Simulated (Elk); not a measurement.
InPd: Kohn–Sham core eigenvalues

```
In Pd
1.0
     3.27188    0.00000    0.00000
     0.00000    3.27188    0.00000
     0.00000    0.00000    3.27188
In Pd
1 1
Direct
  0.00000 0.00000 0.00000
  0.50000 0.50000 0.50000
```

Atoms are numbered in the order listed.

The cell is the one relaxed in the Materials Project (mp-21215), not relaxed further here; entries there can be hypothetical.

Spin polarisation is left out, and whether a magnetic state lies lower isn't shown here.

Theory: DFT, PBE, all-electron APW+lo, Dirac cores, scalar-relativistic bands in Elk 11.2.3 with local patches.

The runs use a Γ-centred 9×9×9 k mesh, Fermi–Dirac smearing of 0.0272 eV, R·Kmax = 8 on the mean sphere radius, lmax = 10, no spin polarisation; no run of a second program bears this one out, and levels, gaps and moments can depend on Elk's basis and start.

Levels are Kohn–Sham eigenvalues in eV below the Fermi level. Cores are solved by the Dirac equation on point nuclei, without Breit or QED terms; the bands are scalar-relativistic. These are initial-state values: measured binding energies are usually larger (except deep s levels of the heaviest atoms), while splittings and shifts carry over better.

Pd2 (sphere radius 2.47 bohr, 44.82 e inside): 1s 24152.6, 2s 3525.2, 2p1/2 3269.8, 2p3/2 3110.4, 3s 635.20, 3p1/2 534.39, 3p3/2 506.60, 3d3/2 328.17, 3d5/2 322.63

Q: List the core levels of In1.

A: 1s 27733.4, 2s 4148.1, 2p1/2 3868.0, 2p3/2 3657.1, 3s 784.01, 3p1/2 671.00, 3p3/2 632.90, 3d3/2 433.08, 3d5/2 425.27, 4s 115.64.

Q: What are the spin–orbit splittings of the core shells of In1?

A: 2p 210.9 eV, 3p 38.1 eV, 3d 7.8 eV.

Shifts from these values (positive: deeper below the Fermi level) under changes of the run:

```tsv
change	In1 1s (eV)	In1 4s (eV)	Pd2 1s (eV)	Pd2 3d5/2 (eV)
functional LDA	?	?	-30.88	+0.13
functional AM05	-31.05	-0.32	-28.64	+0.09
```

Q: Fill in "In1 1s (eV)" for the row "functional LDA".

A: -33.48.

Q: What belongs in the row "functional LDA", column "In1 4s (eV)"?

A: -0.50.

Timing: 3 timed runs behind this (inputs of 2 atoms) took 27 to 40 s of wall time each, on one thread of Arm Neoverse N1 (where recorded). Launch command of the longest: `OMP_NUM_THREADS=1 elk`. Some hosts were shared, so the times are rough.
